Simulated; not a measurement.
## PaO, one cell by several methods

```xyz
2
Lattice="0.0000 2.4613 2.4613 2.4613 0.0000 2.4613 2.4613 2.4613 0.0000" Properties=species:S:1:pos:R:3 pbc="T T T"
Pa    2.4613    2.4613    2.4613
O     0.0000    0.0000    0.0000
```

Atoms are numbered in the order listed.

The cell is COD entry 1537781, as deposited and not checked against the literature; nothing was relaxed.

Semilocal functionals without a Hubbard term describe localised f shells poorly; where the shell is localised, the real material differs.

All numbers are computed: DFT, PBE, PAW with the program's default frozen-core files, fully relativistic files with spin-orbit coupling; DFT, PBE, all-electron LAPW, Dirac equation with spin-orbit coupling.

For PAW: a Γ-centred 9×9×9 k mesh, Fermi–Dirac smearing of 0.03 eV, cutoff 420 eV, no spin polarisation. LAPW targets a basis error of 0.25 meV/atom. The runs share mesh, smearing and spin set-up. Plane-wave (PAW) pressures include the program's estimate of the Pulay term.

Stress and pressure are positive in compression.

Levels count from the Fermi level.

| quantity | PAW | LAPW |
| --- | --- | --- |
| pressure (GPa) | 1.96 | 1.93 |
| highest filled level at U (eV) | -2.138 | -2.138 |
| lowest empty level at U (eV) | 0.127 | 0.128 |
| highest filled level at K (eV) | -2.138 | -2.138 |
| lowest empty level at K (eV) | 0.127 | 0.128 |
| highest filled level at L (eV) | -0.233 | -0.233 |
| lowest empty level at L (eV) | 0.095 | 0.095 |

PAW's pressure differs from the LAPW value by +0.03 GPa.

Of two timed runs behind this (inputs of 2 atoms), the shorter took 17 s of wall time and the longer 2.5 min, on one thread (processor not recorded). The program was a development build.
